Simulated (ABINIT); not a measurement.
TiAs:

```
As Ti
1.0
     3.68019    0.00000    0.00000
    -1.84009    3.18714    0.00000
     0.00000    0.00000    6.02367
As Ti
2 2
Direct
  0.33333 0.66667 0.25000
  0.66667 0.33333 0.75000
  0.00000 0.00000 0.00000
  0.00000 0.00000 0.50000
```

The cell is a database's computed one.

Base run:

| Property | Result |
| --- | --- |
| Program | ABINIT 10.8.3 (patched build) |
| Functional | LDA |
| Potentials or basis | PseudoDojo NC SR LDA v0.4 stringent |
| Cutoff | 1197 eV |
| k mesh | 6 × 6 × 4 |
| Occupations | fermi-dirac, width 0.05 eV |
| Spin | no spin polarisation |

Its results: band gap on the k mesh none (metal or under the smearing width); pressure -16.6 GPa.

Problem. The run is repeated on the same cell with these changes: functional from LDA to PBEsol; potentials or basis from PseudoDojo NC SR LDA v0.4 stringent to PseudoDojo NC SR PBEsol v0.4.1 standard; cutoff from 1197 eV to 1034 eV; valence electrons from 70 to 54. What comes out?

Solution. Band gap on the k mesh none (metal or under the smearing width); pressure -4.8 GPa.

Caveats: so large a pressure means that the cell lies far from this level's equilibrium, or that cutoff or potentials fall short (some runs).

Not every run made on this cell is shown here.

Wall time of the runs with 4 atoms in the input: PBEsol single point, 1.7 min on 4 MPI ranks of Arm Neoverse V1; LDA single point, 9.3 min on one thread of Intel Xeon Platinum 8259CL (Skylake/Cascade Lake). Launch command of the longer: `abinit run.abi > log 2>&1`. The times give a sense of scale, and aren't a controlled comparison. The hosts were shared with other jobs.
